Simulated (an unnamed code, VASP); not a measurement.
**One calculation of ZrO2, two programs**

The input INCAR:

```
SYSTEM = ZrO2
ALGO     = Fast           ! electronic algorithm
EDIFF    = 1E-7           ! SCF threshold, eV
ENCUT    = 520            ! plane-wave cutoff, eV
GGA      = PE             ! functional
ISIF     = 2              ! what is computed and relaxed
ISMEAR   = 0              ! smearing method
LASPH    = .TRUE.         ! aspherical terms in the spheres
LCHARG   = .FALSE.        ! write CHGCAR
LREAL    = .FALSE.        ! projectors in reciprocal space
LWAVE    = .FALSE.        ! write WAVECAR
NBANDS   = 19             ! bands
NELM     = 60             ! most SCF steps
PREC     = Accurate       ! precision mode
SIGMA    = 0.1            ! smearing width, eV
```

The input KPOINTS:

```
k-points
0
G
  6 6 4
  0 0 0
```

POSCAR

```
ZrO2
1.0
    3.2124608626      0.0000000000      0.0000000000
   -1.6062304313      2.7820727156      0.0000000000
    0.0000000000      0.0000000000      5.2373796286
Zr O
1 2
Direct
    0.0000000000      0.0000000000      0.0000000000
    0.3333333333      0.6666666667      0.2500000000
    0.6666666667      0.3333333333      0.7500000000
```

Input for the unnamed code:

```yaml
crystal:
  lattice:
    - [3.2124608626, 0.0, 0.0]
    - [-1.6062304313, 2.7820727156, 0.0]
    - [0.0, 0.0, 5.2373796286]
  atoms:
    - { symbol: Zr, position: [0.0, 0.0, 0.0] }
    - { symbol: O, position: [0.3333333333, 0.6666666667, 0.25] }
    - { symbol: O, position: [0.6666666667, 0.3333333333, 0.75] }
basis:
  ecutwfc: 420
kpoints:
  mp_grid: { grid: [6, 6, 4] }
hamiltonian:
  xc: pbe
scf:
  occupations: { method: gaussian, width: 0.1 }
output:
  forces: true
  stress: true
  eigenvalues: true
```

Alike in both runs: task single point; functional PBE; k mesh 6 × 6 × 4; occupations gaussian, width 0.1 eV; no spin polarisation.

|  | VASP | unnamed code |
| --- | --- | --- |
| version | VASP 6.6.1 | unnamed code |
| potentials or method | VASP PAW PBE potentials, release 64 (Zr_sv, O) | scalar-relativistic, plane waves, PAW |
| plane-wave cutoff (eV) | 520 | 420 |
| valence electrons in the cell | 24 | 24 |

VASP gave:

| Item | Value |
| --- | --- |
| gap on the k mesh at the Fermi level (eV) | 2.45 |
| least direct gap on the mesh (eV) | 2.74 |
| pressure (GPa) | -17.8 |
| largest component of the traceless stress (GPa) | 20.27 |
| rms of the force components (eV/Å) | 2.079 |

Q: Which values does the unnamed code return?

A: gap on the k mesh at the Fermi level (eV): 2.46; least direct gap on the mesh (eV): 2.75; pressure (GPa): -18.0; largest component of the traceless stress (GPa): 20.18; rms of the force components (eV/Å): 2.092.

Atom by atom the forces differ by 0.013 eV/Å (rms over components).

Caveats: so large a pressure means that the cell lies far from this level's equilibrium, or that cutoff or potentials fall short (VASP); forces of over 1 eV/Å show positions far from the minimum, so gaps and moduli don't describe the material at rest. A k mesh can miss the band edges.

How long it took:

|  | unnamed code | VASP |
| --- | --- | --- |
| wall time | 2.4 s | not given |
| run on | 1 thread | 1 core |
| processor | not recorded | Intel Xeon Platinum 8559C (Emerald Rapids) |
| launch command | `dft run input.yaml --threads 1 --pin off --max-ram 1331MiB --backend cpu --events-out ev --progress --plain --runs-dir out` | `mpirun -np 1 vasp_std > vasp.out` |

Each run was timed once on a host shared with other jobs, which can slow it. A run may also have computed things that aren't shown. The unnamed code was a development build. These times show the scale of the cost.
